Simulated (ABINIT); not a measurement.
# VPt3 (I4/mmm) in ABINIT: Hubbard U by linear response with PBEsol+U

Aim: the Hubbard U by linear response of VPt3 with PBEsol+U.

Everything below comes from runs of ABINIT 10.8.3 (patched build). Logs are shortened: lines on timing, memory, paths and dates and some standing lists are left out, and cuts for length are marked. The log counts tension as positive stress, the text compression.

## Step 1: The structure

The structure is tetragonal, space group I4/mmm (No. 139). Conventional cell: a = 3.861 Å, b = 3.861 Å, c = 7.824 Å, α = 90.00°, β = 90.00°, γ = 90.00°. V (site symmetry 4/mmm) has 12 Pt at 2.73 to 2.75 Å as nearest neighbours. Around Pt (site symmetry -4m2) lie 8 Pt at 2.73 to 2.75 Å and 4 V at 2.75 Å. Around Pt (site symmetry 4/mmm) lie 4 V at 2.73 Å and 8 Pt at 2.75 Å.

## Step 2: Hubbard U by linear response, PBEsol+U, collinear spin, ferromagnetic start

The input, run.abi:

```
ndtset 4

pp_dirpath "./"
pseudos "V.GGA_PBE-JTH.xml, Pt.GGA_PBE-JTH.xml"

structure "poscar:POSCAR"
natom 4

ecut 353.748021 eV
pawecutdg 26.0
pawxcdev 0

kptopt 2
ngkpt 5 5 5
nshiftk 1
shiftk 0.0 0.0 0.0

ixc -116133

nband 27
occopt 4
tsmear 0.00499791

nsppol 2
spinat
     0.0000000000     0.0000000000     2.0000000000
     0.0000000000     0.0000000000     0.0000000000
     0.0000000000     0.0000000000     0.0000000000
     0.0000000000     0.0000000000     0.0000000000
nsym 1

usepawu 1
lpawu 2 -1
upawu 0.0 0.0 eV
jpawu 0.0 0.0 eV
dmatpuopt 3

nstep 120
tolvrs 1.0e-9

prteig 0
prtebands 0
prtden 0
prtwf 0

irdwfk 1
macro_uj 1
pawujat 1
pawujv1 -0.15 eV
pawujv2 -0.05 eV
pawujv3 0.05 eV
pawujv4 0.15 eV
```

The input, POSCAR:

```
VPt3
1.0
   -1.9305000000      1.9305000000      3.9120000000
    1.9305000000     -1.9305000000      3.9120000000
    1.9305000000      1.9305000000     -3.9120000000
V Pt
1 3
Direct
    0.0000000000      0.0000000000      0.0000000000  V
    0.2500000000      0.7500000000      0.5000000000  Pt
    0.7500000000      0.2500000000      0.5000000000  Pt
    0.5000000000      0.5000000000      0.0000000000  Pt
```

The input, gs.abi:

```
pp_dirpath "./"
pseudos "V.GGA_PBE-JTH.xml, Pt.GGA_PBE-JTH.xml"

structure "poscar:POSCAR"
natom 4

ecut 353.748021 eV
pawecutdg 26.0
pawxcdev 0

kptopt 2
ngkpt 5 5 5
nshiftk 1
shiftk 0.0 0.0 0.0

ixc -116133

nband 27
occopt 4
tsmear 0.00499791

nsppol 2
spinat
     0.0000000000     0.0000000000     2.0000000000
     0.0000000000     0.0000000000     0.0000000000
     0.0000000000     0.0000000000     0.0000000000
     0.0000000000     0.0000000000     0.0000000000
nsym 1

usepawu 1
lpawu 2 -1
upawu 0.0 0.0 eV
jpawu 0.0 0.0 eV
dmatpuopt 3

nstep 120
tolvrs 1.0e-9

prteig 0
prtebands 0
prtden 0
```

Potentials or basis: JTH PAW PBE v2.0.

The run is started by

```console
> abinit gs.abi > log 2>&1
> ln -s gso_WFK runi_DS1_WFK
> ln -s gso_WFK runi_DS2_WFK
> ln -s gso_WFK runi_DS3_WFK
> ln -s gso_WFK runi_DS4_WFK
> abinit run.abi > log 2>&1
> lruj runo_DS1_LRUJ.nc runo_DS2_LRUJ.nc runo_DS3_LRUJ.nc runo_DS4_LRUJ.nc > lruj.log 2>&1
```

run.abo:

```text
.Version 10.8.3 of ABINIT
 DATASET    1 : space group P1 (#  1); Bravais aP (primitive triclinic)
================================================================================
 Values of the parameters that define the memory need for DATASET  1.
     intxc =       0    ionmov =       0      iscf =      17    lmnmax =      18
     lnmax =       6     mgfft =      30  mpssoang =       3    mqgrid =    3001
     natom =       4  nloc_mem =       2    nspden =       2   nspinor =       1
    nsppol =       2      nsym =       1    n1xccc =       1    ntypat =       2
    occopt =       4   xclevel =       2
       mpw =         892          nfft =       27000          nkpt =          63
 PAW method is used; the additional fine FFT grid is defined by:
   mgfftf=        45    nfftf =     91125
================================================================================
================================================================================
[... 29 lines left out ...]
 DATASET    4 : space group P1 (#  1); Bravais aP (primitive triclinic)
================================================================================
 Values of the parameters that define the memory need for DATASET  4.
     intxc =       0    ionmov =       0      iscf =      17    lmnmax =      18
     lnmax =       6     mgfft =      30  mpssoang =       3    mqgrid =    3001
     natom =       4  nloc_mem =       2    nspden =       2   nspinor =       1
    nsppol =       2      nsym =       1    n1xccc =       1    ntypat =       2
    occopt =       4   xclevel =       2
       mpw =         892          nfft =       27000          nkpt =          63
 PAW method is used; the additional fine FFT grid is defined by:
   mgfftf=        45    nfftf =     91125
================================================================================
================================================================================

--------------------------------------------------------------------------------
------------- Echo of variables that govern the present computation ------------
--------------------------------------------------------------------------------
 -outvars: echo values of preprocessed input variables --------
            acell      1.0000000000E+00  1.0000000000E+00  1.0000000000E+00 Bohr
              amu      5.09415000E+01  1.95080000E+02
         atvshift1      -0.00551   -0.00551   -0.00551   -0.00551   -0.00551
                        -0.00551   -0.00551   -0.00551   -0.00551   -0.00551
                         0.00000    0.00000    0.00000    0.00000    0.00000
                         0.00000    0.00000    0.00000    0.00000    0.00000
                         0.00000    0.00000    0.00000    0.00000    0.00000
                         0.00000    0.00000    0.00000    0.00000    0.00000
                         0.00000    0.00000    0.00000    0.00000    0.00000
                         0.00000    0.00000    0.00000    0.00000    0.00000
         atvshift2      -0.00184   -0.00184   -0.00184   -0.00184   -0.00184
                        -0.00184   -0.00184   -0.00184   -0.00184   -0.00184
[... 383 lines left out ...]
 Compensation charge density is not taken into account in XC energy/potential

- pspini: atom type   2  psp file is ./Pt.GGA_PBE-JTH.xml
 Pseudopotential format is: paw10
 basis_size (lnmax)=  6 (lmn_size= 18), orbitals=   0   0   1   1   2   2
 Spheres core radius: rc_sph= 2.51621648
 Shapefunction is SIN type: shapef(r)=[sin(pi*r/rshp)/(pi*r/rshp)]**2
 Radius for shape functions =  2.25451594
 Compensation charge density is not taken into account in XC energy/potential

   5.07046729E+03                                ecore*ucvol(ha*bohr**3)
--------------------------------------------------------------------------------

-inwffil : will read wavefunctions from disk file runi_DS1_WFK

 ******************************************
 DFT+U Method used: FLL
 ******************************************
[... 1148 lines left out ...]
-Cartesian components of stress tensor (GPa)         [Pressure= -2.6192E+00 GPa]
- sigma(1 1)=  2.41852823E+00  sigma(3 2)= -3.45653033E-07
- sigma(2 2)=  2.41852796E+00  sigma(3 1)= -5.11408891E-07
- sigma(3 3)=  3.02062046E+00  sigma(2 1)=  1.53395550E-06

== END DATASET(S) ==============================================================
================================================================================

 -outvars: echo values of variables after computation  --------
            acell      1.0000000000E+00  1.0000000000E+00  1.0000000000E+00 Bohr
           etotal1    -1.5330112602E+02
           etotal2    -1.5329136381E+02
           etotal3    -1.5328164422E+02
           etotal4    -1.5327196722E+02
            fcart1    -7.7250234377E-08  1.6017701718E-09 -6.0014966454E-10
                      -3.3341719613E-08  1.4159698953E-08 -1.2904602221E-09
                      -3.2245421747E-08 -1.6290293369E-08 -5.8986504234E-09
                       1.4283737574E-07  5.2882424364E-10  7.7892603100E-09
            fcart2    -7.2293230839E-08 -3.1932428951E-09  2.6539617694E-09
                      -3.4425105041E-08  1.1628357289E-08 -3.2222185859E-10
                      -3.4034718790E-08  8.7943031978E-10 -4.8945879786E-09
                       1.4075305467E-07 -9.3145447140E-09  2.5628480678E-09
            fcart3    -7.1839609877E-08 -3.3495252031E-09 -5.0218137830E-10
                      -3.2927977876E-08  2.0593570433E-09 -4.1657461959E-09
                      -3.4614946678E-08  1.1086770190E-10  5.2777120290E-10
                       1.3938253443E-07  1.1793004580E-09  4.1401563713E-09
            fcart4    -7.1356547802E-08 -2.6977248731E-09 -9.8660676018E-10
                      -3.3792686625E-08  5.5989513096E-09 -1.6979810669E-09
                      -3.3608581594E-08 -1.9427606699E-09 -9.2444937544E-11
                       1.3875781602E-07 -9.5846576667E-10  2.7770327647E-09
            rprim     -3.6481162861E+00  3.6481162861E+00  7.3926086046E+00
                       3.6481162861E+00 -3.6481162861E+00  7.3926086046E+00
                       3.6481162861E+00  3.6481162861E+00 -7.3926086046E+00
           strten1     1.0154364628E-04  1.0154348741E-04  1.1017207106E-04
                       2.1980422787E-11 -1.5506813167E-11  3.2305443245E-10
           strten2     9.5015341060E-05  9.5015350896E-05  1.0766941259E-04
                       1.9790718848E-11  7.5047290698E-12 -1.8337944450E-11
           strten3     8.8613714674E-05  8.8613711561E-05  1.0523157594E-04
                      -2.1289706017E-12 -3.2481264169E-11  1.0991870144E-11
           strten4     8.2204103563E-05  8.2204094394E-05  1.0266880260E-04
                      -1.1748507791E-11 -1.7382434906E-11  5.2138087598E-11
           xangst      0.0000000000E+00  0.0000000000E+00  0.0000000000E+00
                       1.9305000000E+00  2.4533855650E-16  1.9560000000E+00
                       0.0000000000E+00  1.9305000000E+00  1.9560000000E+00
                       2.4500924239E-17  2.4500924239E-17  3.9120000000E+00
             xred      0.0000000000E+00  0.0000000000E+00  0.0000000000E+00
                       2.5000000000E-01  7.5000000000E-01  5.0000000000E-01
                       7.5000000000E-01  2.5000000000E-01  5.0000000000E-01
                       5.0000000000E-01  5.0000000000E-01  1.2691491447E-17
 Calculation completed.
```

Wall time 31 min (1 thread of Arm Neoverse V1, shared host); peak memory 0.23 GiB.

What came out:

```
Free energy                    : -4171.1381 eV
Pressure                       : -2.8 GPa
Band gap on the k mesh         : none (metal or under the smearing width)
Net moment                     : 0.76 μB per cell
Site moments                   : V +0.64; Pt -0.00, +0.03 μB
Hubbard U from linear response : 7.73 eV
```

Eigenvalues of the final occupation matrices:
| site | spin | trace | eigenvalues |
| --- | --- | --- | --- |
| atom 1 | 1 | 1.64 | 0.29 0.31 0.31 0.34 0.38 |
| atom 1 | 2 | 1.01 | 0.14 0.17 0.18 0.26 0.26 |

Caveat: the k mesh is coarse (spacing up to 0.46 Å⁻¹), so the values aren't converged; the shifted atom has its images in every cell, so this scalar value isn't converged in cell size and belongs to these projectors alone; the PAW data sets were made with another functional, which shifts forces and pressure a little; the U is typed as a test and isn't derived for this compound. The state reached can hang on the start; a lower one may exist.
